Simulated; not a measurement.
Runs of the program on MnSb. The structure is cubic, space group Fm-3m (No. 225). Conventional cell: a = 5.590 Å, b = 5.590 Å, c = 5.590 Å, α = 90.00°, β = 90.00°, γ = 90.00°. Sb (site symmetry m-3m) has 6 Mn at 2.80 Å as nearest neighbours. Mn (site symmetry m-3m) is surrounded by 6 Sb at 2.80 Å. The cell comes from a database or a generator and needn't be the stable form of this composition.

| level | U | hubbard projectors | double counting | gap on the mesh (eV) | pressure (GPa) | moment (μB) | relaxed volume (Å³/atom) |
| --- | --- | --- | --- | --- | --- | --- | --- |
| r2SCAN+U | Mn d U = 5 eV | ortho-atomic (the default) | fll (the default) | none | 0.0 | 4.17 | (d) |
| r2SCAN+U | Mn d U = 3 eV | ortho-atomic (the default) | fll (the default) | none | 0.0 | 4.12 | 24.01 |
| r2SCAN+U | Mn d U = 6 eV | ortho-atomic (the default) | fll (the default) | none | 0.0 | (b) | (c) |
| r2SCAN+U | Mn d U = 4 eV | ortho-atomic (the default) | fll (the default) | none | 0.0 | (a) | 24.48 |
| r2SCAN | - | - | - | none | 0.0 | 4.02 | 22.39 |
| r2SCAN+U | Mn d U = 2 eV | ortho-atomic (the default) | fll (the default) | none | 0.0 | 4.12 | 23.51 |
| r2SCAN+U | Mn d U = 1 eV | ortho-atomic (the default) | fll (the default) | none | 0.0 | 4.09 | 22.98 |
| r2SCAN+U | Mn d U = 8 eV | ortho-atomic (the default) | fll (the default) | none | 0.0 | 4.27 | 26.16 |

Alike in all rows: task relaxation of cell and atoms; potentials or basis built-in PAW; spin collinear, ferromagnetic start; cell relaxed; k mesh 8 × 8 × 8; cutoff (eV) 500; smearing fermi-dirac 0.05 eV.

**Question.** Fill in the values left out.

**Answer.** (a) 4.14; (b) 4.18; (c) 25.39; (d) 24.96.

Caveats: the magnetic or orbital state may not be the lowest; the plane-wave basis is chosen anew once the cell has moved, so the energies of steps on either side of that aren't comparable; a cell with one magnetic atom can't hold antiferromagnetic order, which such compounds often take; the PAW data sets come from PBE, with cores solved anew for the run's functional, which leaves a small shift of forces and pressure; the U is typed as a test and isn't derived for this compound (some runs); the volume moved by over 15 % (some runs).

A k mesh can miss the band edges, and the runs leave out spin-orbit coupling on Sb.

A gap of «none» marks a metal or a gap under the smearing width.

Not every run made on this cell is shown here.

Wall-clock times with 2 atoms in the input: r2SCAN cell relaxation, 18 s; r2SCAN+U cell relaxation (7 runs), 31 to 40 s each. They ran on 2 threads of Arm Neoverse V2. Launch command: `dft run input.yaml --threads 2 --pin off --max-ram 5632MiB --backend cpu --events-out ev --progress --plain --runs-dir out`. The times give a sense of scale, and aren't a controlled comparison. The hosts were shared, and the program was a development build.
